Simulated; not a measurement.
TiRh: how the free axis answers a strain

TiRh, P4/mmm, a = 2.966 Å, c = 3.407 Å. The structure is a COD entry; whether it is the stable form wasn't checked. The program: PBE, PAW, 420 eV, Γ-centred 14×14×12 mesh on 2 atoms, Gaussian smearing 0.10 eV; no spin polarisation. Series: uniaxial strain along a, with b, c and atoms relaxed; x is the strain in per cent. y is the change of c in per cent of 3.407 Å.

```tsv
x (%)	y (%)
-3.0	?
-2.0	0.77
-1.0	0.40
0.0	0.00
1.0	-0.46
2.0	-1.11
3.0	-1.83
```

Problem. Fit y = c1 x + c2 x² to the other rows, say what c1 measures, and predict the missing y.

Solution. Least squares on the rows shown. y = −0.4668 x − 0.04598 x². So −c1 = 0.467 is Poisson's ratio for this pair of axes. Along b the same runs (not shown) give 0.26. With a term in x³ added, the coefficient of x becomes -0.4406, 6 % less, which shows how far this figure hangs on the form. At x = -3.0 the fit asked for gives 0.99 %. The run gave 1.19 %, so the fit is 0.20 % too low, 6.6 % of the span of the series, against an rms of 0.03 % on the fitted rows. The row lies outside the fitted range. With a term in x³ added, a fit to the same known rows predicts 1.12 %, so most of the miss is curvature that the known rows already hold.

Wall times with 2 atoms in the input, where recorded: PBE single point, 5.9 s; PBE cell relaxation (6 runs), 98 s to 2.2 min each. They ran on one thread (processor not recorded). Each time covers all that its run computed. The program was a development build.
